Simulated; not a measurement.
# Calculated K-41 NMR of the central transition for K2SnBr6

Cell: a Materials Project structure (computed, not necessarily an observed phase).

Space group P4/mnc (No. 128); a = 7.3512, c = 11.1065 Å.

| site | Wyckoff | site symmetry | x | y | z |
| --- | --- | --- | --- | --- | --- |
| K | 4d | 2.22 | 0.0000 | 0.5000 | 0.7500 |
| Sn | 2a | 4/m.. | 0.0000 | 0.0000 | 0.0000 |
| Br7 | 4e | 4.. | 0.0000 | 0.0000 | 0.2378 |
| Br11 | 8h | m.. | 0.1925 | 0.7002 | 0.0000 |

One atom of each set is listed.

Method: Kohn–Sham DFT, PBE, plane waves and PAW, scalar-relativistic, 420 eV cutoff, Γ-centred 4×4×3 k-points, Fermi–Dirac smearing 0.02 eV.

K-41 has I = 3/2 and Q = 73.40 mb (Pyykkö 2018); at 7.05 T its Larmor frequency is ν₀ = 7.7 MHz. Only the quadrupole interaction is simulated: positions count from each site's isotropic chemical shift, and J coupling is left out, as are shift anisotropy and dipolar coupling, which fast spinning averages.

Simulated pattern of one K site (fast magic-angle spinning, Gaussian broadening 1 kHz):

```
offset (kHz)  height
      -28.77       0
      -28.02       0
      -27.27       5
      -26.52       8
      -25.77       9
      -25.02       9
      -24.27       9
      -23.52       9
      -22.77      10
      -22.01      10
      -21.26      15
      -20.51      28
      -19.76      33
      -19.01      36
      -18.26      38
      -17.51      42
      -16.76      48
      -16.01      62
      -15.26      95
      -14.51      96
      -13.76      78
      -13.01      71
      -12.26      68
      -11.51      67
      -10.76      68
      -10.01      70
       -9.26      76
       -8.51      89
       -7.75     100
       -7.00      83
       -6.25      70
       -5.50      62
       -4.75      57
       -4.00      53
       -3.25      50
       -2.50      47
       -1.75      40
       -1.00      15
       -0.25       1
        0.50       0
```

Q: Which |C_Q| and η does the pattern imply?

A: The pattern spans 26.1 kHz before broadening and its centre of gravity is at -11.3 kHz, which fixes P_Q; the places of the horns and steps fix η. That gives P_Q = 1.86 MHz, |C_Q| = 1.81 MHz and η = 0.44. The sign of C_Q can't be read from the pattern.

The run behind this (18 atoms in its input) took 59 s on one thread of Intel Xeon Platinum 8488C (Sapphire Rapids). The command was `dft run input.yaml --threads 1 --pin off --max-ram 2560MiB --backend cpu --events-out ev --progress --plain --runs-dir out`. The host was shared, and the program was a development build.
